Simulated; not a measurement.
# SnS under changes of volume

One of the cells (24.192 Å³/atom); the others are scaled copies at fixed shape and fractional positions:

```xyz
8
Lattice="11.2000 0.0000 0.0000 0.0000 3.9870 0.0000 0.0000 0.0000 4.3340" Properties=species:S:1:pos:R:3 pbc="T T T"
Sn    9.8627    2.9903    3.8148
Sn    6.9373    0.9968    1.6478
Sn    4.2627    2.9903    2.6862
Sn    1.3373    0.9968    0.5192
S     1.6710    2.9903    2.2567
S     3.9290    0.9968    0.0897
S     7.2710    2.9903    4.2443
S     9.5290    0.9968    2.0773
```

```yaml
Program: an electronic-structure code
Functional: BLYP
Potentials_or_basis: built-in PAW
Cutoff: "420 eV (not typed: the program's choice for these potentials)"
k_mesh: 3 × 7 × 6
Occupations: fermi-dirac, width 0.05 eV
Spin: no spin polarisation
```

```csv
volume (Å³/atom),energy over the lowest point (meV/atom),pressure (GPa),gap on the mesh (eV),largest force (eV/Å)
22.740,124.73,11.7,0.90,0.630
23.224,?,?,?,?
23.708,65.04,8.2,1.05,0.326
24.192,42.65,6.7,1.12,0.188
24.675,24.60,5.3,1.17,0.102
25.159,10.51,4.1,1.21,0.069
25.643,0.00,2.9,1.23,0.181
```

**Question.** What does the run at 23.224 Å³/atom give?

**Answer.** Energy over the lowest point 92.24 meV/atom; pressure 9.9 GPa; gap on the mesh 0.98 eV; largest force 0.473 eV/Å.

Worked out: A Birch-Murnaghan fit of order 3 (a polynomial in V^(-2/3)) to the other rows has no minimum within the range. It gives 92.25 meV/atom at 23.224 Å³/atom, against the run's 92.24, and -dE/dV = 9.9 GPa, against 9.9. A parabola through the other rows of the gap, of slope 3.82 eV per unit of ln V there, gives 0.98 eV, against the run's 0.98.

Energies are extrapolated to zero smearing.

Caveats: odd divisions of the mesh miss points on the zone boundary, where band edges often lie, so the gap on the mesh can be too wide; spin-orbit coupling is left out, which moves the levels of the heavy elements; the PAW data sets come from PBE, with cores solved anew for the run's functional, which leaves a small shift of forces and pressure.

A mesh can miss the band edges.

Timing: 7 timed runs behind this (BLYP single point; inputs of 8 atoms) took 9.4 to 11 s of wall time each (median 10 s), on 2 threads of Arm Neoverse V1. Launch command: `dft run input.yaml --threads 2 --pin off --max-ram 5120MiB --backend cpu --events-out ev --progress --plain --runs-dir out`. The hosts were shared, and the program was a development build.
